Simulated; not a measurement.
**From three elastic constants to directional properties of TlCl**

Method: DFT LDA, scalar-relativistic, plane waves, PAW. Cutoff 420 eV, 8×8×8 k-points (Γ-centred), fixed occupations. No spin polarisation.

The cell, relaxed at this level:
```cif
data_structure
_symmetry_space_group_name_H-M 'P 1'
_symmetry_Int_Tables_number 1
_cell_length_a 4.3818
_cell_length_b 4.3818
_cell_length_c 4.3818
_cell_angle_alpha 60.000
_cell_angle_beta 60.000
_cell_angle_gamma 60.000
_cell_volume 59.49
loop_
_atom_site_label
_atom_site_type_symbol
_atom_site_fract_x
_atom_site_fract_y
_atom_site_fract_z
_atom_site_occupancy
Tl1 Tl 0.00000 0.00000 0.00000 1
Cl1 Cl 0.50000 0.50000 0.50000 1
```

Spin–orbit coupling is left out, which can shift energies with elements as heavy as these.

With ions relaxed, on the cubic axes: C11 = 66.1, C12 = 10.9, C44 = 2.7 GPa. The density is 6.694 g/cm³.

Task: Is the crystal stable against strain, and how anisotropic is it?

Result: Born's conditions hold: C11 + 2C12 = 87.9, C11 − C12 = 55.2 and C44 = 2.7 GPa are all positive. B = (C11 + 2C12)/3 = 29.3 GPa. The two shear moduli are C44 and C′ = (C11 − C12)/2 = 27.6 GPa, so Zener's ratio is A = C44/C′ = 0.10: the shear C44 is the soft one, as in NaCl, KCl, the halide perovskites and the bcc metals V, Nb, Cr and Mo. The Cauchy pressure C12 − C44 is 8.2 GPa; it would vanish for pair forces between atoms on inversion centres at zero pressure, and a positive value is usual with metallic or many-body binding.

Task: Give the sound speeds along the three symmetry directions.

Result: The Christoffel equation gives ρv² for each branch:
```csv
direction,branch,ρv²,GPa,v (m/s)
[100],L,C11,66.1,3142
[100],T (×2),C44,2.7,639
[110],L,(C11 + C12 + 2C44)/2,41.2,2482
[110],"T, u ∥ [001]",C44,2.7,639
[110],"T, u ∥ [1-10]",(C11 − C12)/2,27.6,2030
[111],L,(C11 + 2C12 + 4C44)/3,33.0,2219
[111],T (×2),(C11 − C12 + C44)/3,19.3,1698
```

Task: How does Young's modulus depend on direction?

Result: Inverting gives S11 = 15.872, S12 = -2.250, S44 = 366.300 TPa⁻¹. Along a unit vector (l, m, n), 1/E = S11 − 2(S11 − S12 − S44/2)(l²m² + m²n² + n²l²), where the last bracket is 0, 1/4 and 1/3 for [100], [110] and [111]: E = 63, 10 and 8 GPa. With A < 1 the cube edge is stiffest. For a film on (001), the biaxial modulus is C11 + C12 − 2C12²/C11 = 73 GPa and the normal strain is −2C12/C11 = -0.33 times the in-plane one.

This rock-salt form isn't the usual stable structure of the compound.

Wall times: LDA elastic-constant run (2 atoms), 27 s; LDA phonon run, 74 s. They ran on one thread (processor not recorded). The times give a sense of scale, and aren't a controlled comparison. The program was a development build.
